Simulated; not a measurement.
# H4CN2O: a single-point run

Wanted: field gradients for H4CN2O.

Program: an electronic-structure code. Level of theory: DFT, PBE, plane-wave PAW, default files, scalar-relativistic. These are calculated values, not measurements.

## Step 1: Starting point

The structure is tetragonal, space group P-42_1m (No. 113). Conventional cell: a = 5.578 Å, b = 5.578 Å, c = 4.686 Å, α = 90.00°, β = 90.00°, γ = 90.00°. Around H (site symmetry m) lie 1 N at 1.00 Å. Around C (site symmetry 2mm) lie 1 O at 1.26 Å and 2 N at 1.34 Å. Around N (site symmetry m) lie 2 H at 1.00 Å. O (site symmetry 2mm) has 1 C at 1.26 Å as nearest neighbours.

Structure file:

```
CELL_PARAMETERS angstrom
5.57800 0.00000 0.00000
0.00000 5.57800 0.00000
0.00000 0.00000 4.68600
ATOMIC_POSITIONS crystal
H 0.25470 0.75470 0.28520
H 0.75470 0.74530 0.71480
H 0.74530 0.24530 0.28520
H 0.24530 0.25470 0.71480
H 0.14270 0.64270 0.96490
H 0.64270 0.85730 0.03510
H 0.85730 0.35730 0.96490
H 0.35730 0.14270 0.03510
C 0.00000 0.50000 0.32825
C 0.50000 0.00000 0.67175
N 0.14477 0.64477 0.17852
N 0.64477 0.85523 0.82148
N 0.85523 0.35523 0.17852
N 0.35523 0.14477 0.82148
O 0.00000 0.50000 0.59624
O 0.50000 0.00000 0.40376
```

## Step 2: The calculation

Input file input.yaml:

```yaml
crystal:
  lattice:
    - [5.578, 0.0, 0.0]
    - [0.0, 5.578, 0.0]
    - [0.0, 0.0, 4.686]
  atoms:
    - { symbol: H, position: [0.2547, 0.7547, 0.2852] }
    - { symbol: H, position: [0.7547, 0.7453, 0.7148] }
    - { symbol: H, position: [0.7453, 0.2453, 0.2852] }
    - { symbol: H, position: [0.2453, 0.2547, 0.7148] }
    - { symbol: H, position: [0.1427, 0.6427, 0.9649] }
    - { symbol: H, position: [0.6427, 0.8573, 0.0351] }
    - { symbol: H, position: [0.8573, 0.3573, 0.9649] }
    - { symbol: H, position: [0.3573, 0.1427, 0.0351] }
    - { symbol: C, position: [0.0, 0.5, 0.32825] }
    - { symbol: C, position: [0.5, 0.0, 0.67175] }
    - { symbol: "N", position: [0.14477, 0.64477, 0.17852] }
    - { symbol: "N", position: [0.64477, 0.85523, 0.82148] }
    - { symbol: "N", position: [0.85523, 0.35523, 0.17852] }
    - { symbol: "N", position: [0.35523, 0.14477, 0.82148] }
    - { symbol: O, position: [0.0, 0.5, 0.59624] }
    - { symbol: O, position: [0.5, 0.0, 0.40376] }
kpoints:
  mp_grid: { grid: [4, 4, 5] }
scf:
  occupations: { method: fermi_dirac, width: 2.0 }
  max_iter: 75
hamiltonian:
  xc: pbe
  pseudopotentials: { kind: paw }
output:
  forces: true
  stress: true
  populations: true
  efg:
    quadrupole_moments_barn: { H: 0.00285783, "N": 0.02044, O: -0.02558 }
    contact_densities: true
```

Launch:

```console
> dft run input.yaml --threads 1 --pin off --max-ram 2560MiB --backend cpu --events-out ev --progress --plain --runs-dir out
```

Q: Will this input give a usable result? If not, why, and what should change?

This run ends as converged. It gives a pressure of 17 GPa and a largest force of 2.9 eV/Å, which is large; a structure far from rest gives such values too, whatever the setting.

The suspect setting: scf.occupations.width is 2.0. Occupations are smeared over electronvolts, wider than many features of the bands. A Fermi-Dirac width of 2 eV is an electron temperature of 23200 K.

To check: set scf.occupations.width to 0.02.

Cost: of two timed runs behind this (inputs of 16 atoms), the shorter took 12 s of wall time and the longer 36 s, on one thread (processor not recorded). The program was a development build.
